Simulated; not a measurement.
# BeNi (Pm-3m): single point with r2SCAN

Aim: the single point of BeNi with r2SCAN.

Everything below comes from runs of the program. Logs are shortened: lines on timing, memory, paths and dates and some standing lists are left out, and cuts for length are marked.

## 1. The cell of the first run

Symmetry: Pm-3m, No. 221, cubic system. Conventional cell: a = 2.587 Å, b = 2.587 Å, c = 2.587 Å, α = 90.00°, β = 90.00°, γ = 90.00°. Around Ni (site symmetry m-3m) lie 8 Be at 2.24 Å. Be (site symmetry m-3m) is surrounded by 8 Ni at 2.24 Å.

The cell comes from a database or a generator and needn't be the stable form of this composition.

## 2. Single point, r2SCAN (another cell of the same crystal, with 4 atoms)

input.yaml

```yaml
crystal:
  lattice:
    - [2.58699959, 2.58699959, 0.0]
    - [-2.58699959, 2.58699959, 0.0]
    - [0.0, 0.0, 2.58699959]
  atoms:
    - { symbol: Ni, position: [0.5, 0.0, 0.5] }
    - { symbol: Ni, position: [0.0, 0.5, 0.5] }
    - { symbol: Be, position: [0.0, 0.0, 0.0] }
    - { symbol: Be, position: [0.5, 0.5, 0.0] }
hamiltonian:
  xc: r2scan
  pseudopotentials: { kind: paw }
kpoints:
  mp_grid: { grid: [6, 6, 8] }
scf:
  occupations: { method: fermi_dirac, width: 0.05 }
output:
  forces: true
  stress: true
  eigenvalues: true
```

Potentials or basis: built-in PAW.

Command:

```sh
$ dft run input.yaml --threads 2 --pin off --max-ram 5632MiB --backend cpu --events-out ev --progress --plain --runs-dir out
```

What it wrote:

```text
Warning: RAYON_NUM_THREADS=2 ignored (pool sized by the plan → 2); use --threads N
Engine: dft, aarch64-unknown-linux-gnu
Pseudopotentials: kind: paw
Pseudopotential: Ni, paw, valence charge 18, recommended cutoff 500 eV (meta_gga), Ni.paw
Pseudopotential: Be, paw, valence charge 2, recommended cutoff 500 eV (meta_gga), Be.paw
Functional definition: r2SCAN
  parameter k0 = 0.174
  parameter k1 = 0.065
  parameter a1 = 4.9479
  exchange = r2scan_x(k0 = k0, k1 = k1, a1 = a1)
  correlation = r2scan_c
Crystal: 4 atoms, lattice volume = 34.627 Å³
Basis set: ecut = 500 eV, 889 PW (Γ), exchange–correlation on 108×108×80 points (64 copies of the dense FFT grid, shifted against one another)
Bands: 24, of which v1, the nominal top of the filled ones, is band 20 counted from 1 (19 counted from 0)
Symmetry: 32 space group operations
Space group: Pm-3m (ITA 221), of the structure as read, at distance tolerance 3.3e-5 Å
k-points: 50 of 288
Non-local potential: Ni, projectors of the file, l = 0: 3, l = 1: 2, l = 2: 3, l = 3: 1
Non-local potential: Be, projectors of the file, l = 0: 2, l = 1: 2, l = 2: 1
PAW form: soft (Blöchl's): semilocal exchange-correlation on the pseudo side does not see the compensation charge
PAW frozen core: Ni, regenerated for the run's functional (the file was generated under x = pbe(κ = 0.804, μ = 0.2195149727645171), c = pbe(β = 0.06672455060314922))
PAW frozen core: Be, regenerated for the run's functional (the file was generated under x = pbe(κ = 0.804, μ = 0.2195149727645171), c = pbe(β = 0.06672455060314922))
PAW one-centre angular grid: Ni, 590 points (default); XC on 160 Gauss nodes
PAW one-centre angular grid: Be, 302 points (default); XC on 255 of its mesh's 2635 points in the sphere
Initial density: superposition of atomic densities (neutral atoms: chi_scale 0, normalization atom), corrected by the library's trained network
Initial wavefunctions: pseudopotential atomic-orbital guess
Functional: x = r2scan, c = r2scan; τ floored in thin density (d = 2e-4 eV/Å³)
SCF iter   1: F=—  HF=-11879.014521 eV  |F-HF|=—  |Δ(HF+E_count)|=         —  Δρ=2.55e-2  dr2=1.68e-1  dr2_τ=1.39e-1  ethr=1.77e-3  ⟨swp⟩=5.4  Hψ=4628  notcnv=0
preconditioner: auto → Kerker (q_TF=auto, 2.795 Å⁻¹)  [metal: Δε(μ)=0.005 eV  Ē_g=7.810 eV  σ=0.050 eV  W_gap=0.02  n_scr=10 (ndim 8)  ℏωp=30.9 eV  f_vac=0.000  D(μ)=2.30/eV (n_scr^D=30)]
SCF iter   2: F=—  HF=-11879.123607 eV  |F-HF|=—  |Δ(HF+E_count)|=   1.09e-1  Δρ=1.44e-2  dr2=3.03e-2  dr2_τ=1.24e-3  ethr=4.20e-4  ⟨swp⟩=2.5  Hψ=2507  notcnv=0
SCF iter   3: F=—  HF=-11879.115218 eV  |F-HF|=—  |Δ(HF+E_count)|=   8.39e-3  Δρ=7.27e-3  dr2=1.51e-2  dr2_τ=6.92e-5  ethr=7.57e-5  ⟨swp⟩=2.5  Hψ=2343  notcnv=0
SCF iter   4: F=—  HF=-11879.112865 eV  |F-HF|=—  |Δ(HF+E_count)|=   2.35e-3  Δρ=1.71e-3  dr2=5.53e-4  dr2_τ=3.11e-5  ethr=3.78e-5  ⟨swp⟩=1.9  Hψ=1493  notcnv=0
SCF iter   5: F=—  HF=-11879.112906 eV  |F-HF|=—  |Δ(HF+E_count)|=   4.10e-5  Δρ=9.61e-4  dr2=2.29e-4  dr2_τ=4.97e-6  ethr=1.38e-6  ⟨swp⟩=2.1  Hψ=2047  notcnv=0
SCF iter   6: F=—  HF=-11879.112889 eV  |F-HF|=—  |Δ(HF+E_count)|=   1.73e-5  Δρ=6.66e-4  dr2=8.51e-5  dr2_τ=6.94e-7  ethr=5.73e-7  ⟨swp⟩=1.2  Hψ=1372  notcnv=0
SCF iter   7: F=—  HF=-11879.112886 eV  |F-HF|=—  |Δ(HF+E_count)|=   2.64e-6  Δρ=6.09e-5  dr2=5.39e-7  dr2_τ=3.12e-8  ethr=2.13e-7  ⟨swp⟩=2.0  Hψ=1709  notcnv=0
SCF iter   8: F=-11879.112886 eV  HF=-11879.112886 eV  |F-HF|=2.31e-9  |Δ(HF+E_count)|=   8.49e-8  Δρ=6.82e-6  dr2=7.50e-9  dr2_τ=7.03e-10  ethr=2.50e-10  ⟨swp⟩=6.1  Hψ=5524  notcnv=0
SCF 1 converged in 8 iterations: F = -11879.112886 eV  dr2 = 7.50e-9
SCF converged after 8 iterations
Free energy (F): -11879.112886 eV
Harris-Foulkes:  -11879.112886 eV  (|F-HF|=2.31e-9)
Internal energy: -11879.097885 eV  (E = F + TS)
E sigma→0 (E₀):  -11879.105386 eV
Entropy (-TS):   -0.015001 eV (-3.750 meV/atom)
Fermi energy:    15.150072 eV
--- Per-component energies (eV) ---
  E_band       = -698.812395
  E_kinetic    = 611.265969
  E_local      = -8123.942524  (includes V_loc(G=0)·N_el)
  E_nonlocal   = 1286.355437
  E_hartree    = 3457.119799
  E_xc         = -198.103058
  E_vxc        = -283.740314  (∫ρ·V_xc dr)
  E_paw        = -3409.730788  (= ΣΔE_a)
  E_vpaw       = -1123.227200  (= ΣTr[D̂ρ^β])
  E_aug_tail   = 0.000406  (compensation charges beyond the density's cutoff)
  E_vtau       = 20.238498  (kinetic-family band-sum trace: ∫τ·v_τ [+ j·A + Jᵃ·Aᵃ] dr)
  E_ewald      = -5501.438935
  E_core_change = -0.624191  (= ΣΔE_core)
  E_smearing   = -0.015001  (= −TS)
  E_closure    = 0.000000  (closes the sum)
  Σ components = -11879.112886   (vs F -11879.112886, Δ=0.00e0)
--- Forces (eV/Å), atoms counted from 1 ---
  atom   1  Ni    -0.00000000    -0.00000000     0.00000000
  atom   2  Ni    -0.00000000    -0.00000000     0.00000000
  atom   3  Be    -0.00000000     0.00000000     0.00000000
  atom   4  Be     0.00000000    -0.00000000     0.00000000
  max |Σ_I F_I| component: 4.42e-29 eV/Å
--- Stress (GPa, compression-positive) ---
        0.052942       0.000000       0.000000
        0.000000       0.052942       0.000000
        0.000000       0.000000       0.554608
  P = ⅓ Tr σ = 0.2202 GPa (2.202 kbar)
--- Band table (eV; the first three rows and the last of 50) ---
  k-point 0: bands = ["-92.1450", "-92.1307", "-51.0970", "-51.0970", "-51.0222", "-51.0222", "-51.0211", "-51.0071", "3.9897", "9.8671", "11.3977", "11.3979", "11.7297", "12.8468", "12.8468", "13.0176", "13.0176", "13.6892", "13.6907", "13.6907", "14.4397", "20.3998", "21.3202", "22.7072"]
  k-point 1: bands = ["-92.1440", "-92.1297", "-51.0956", "-51.0956", "-51.0334", "-51.0212", "-51.0212", "-51.0188", "4.3264", "9.9123", "11.4199", "11.4639", "11.7494", "11.7494", "12.0681", "13.5086", "13.5086", "13.7022", "14.4453", "14.4453", "14.4458", "20.4564", "20.8342", "21.3320"]
  k-point 2: bands = ["-92.1414", "-92.1272", "-51.0925", "-51.0925", "-51.0629", "-51.0471", "-51.0186", "-51.0186", "5.2978", "10.0245", "10.8934", "10.8934", "11.3382", "11.6274", "12.9616", "13.1115", "13.1115", "13.7336", "14.4606", "16.3128", "16.3128", "17.9094", "20.6274", "21.3830"]
  k-point 49: bands = ["-92.1307", "-92.1307", "-51.0970", "-51.0970", "-51.0959", "-51.0959", "-51.0082", "-51.0082", "9.8677", "9.8677", "11.7297", "11.7297", "12.8467", "12.8467", "12.8471", "12.8471", "13.0163", "13.0163", "13.0176", "13.0176", "14.4397", "14.4397", "20.3992", "20.3992"]
```

Run time: 3.9 s. Hardware: 2 threads of Arm Neoverse V1, shared host; peak memory 0.4 GiB.

Results:

- Free energy: -11879.1129 eV
- Pressure: 0.2 GPa
- Band gap on the k mesh: none (metal or under the smearing width)

Levels at points of the mesh, in eV from the Fermi level:
```tsv
k point	band 18	band 19	band 20	band 21	band 22	band 23
(0.00, 0.00, 0.00)	-1.46	-1.46	-1.46	-0.71	5.25	6.17
(0.00, 0.00, -0.50)	-0.67	-0.67	0.07	5.92	5.92	5.92
(0.00, -0.50, 0.00)	-2.01	-1.80	-1.80	2.57	2.57	6.08
(0.00, -0.50, -0.50)	-1.99	-0.28	-0.28	0.34	0.34	7.74
(-0.50, -0.50, 0.00)	-2.53	-1.37	-1.37	0.07	0.07	12.63
(-0.50, -0.50, -0.50)	-2.13	-2.13	-2.13	-0.71	-0.71	5.25
```

Caveat: the run breaks the cell's symmetry a little; the PAW data sets come from PBE, with cores solved anew for the run's functional, which leaves a small shift of forces and pressure. Spin polarisation is off, so any magnetic state and its effect on volume and gap are missing.
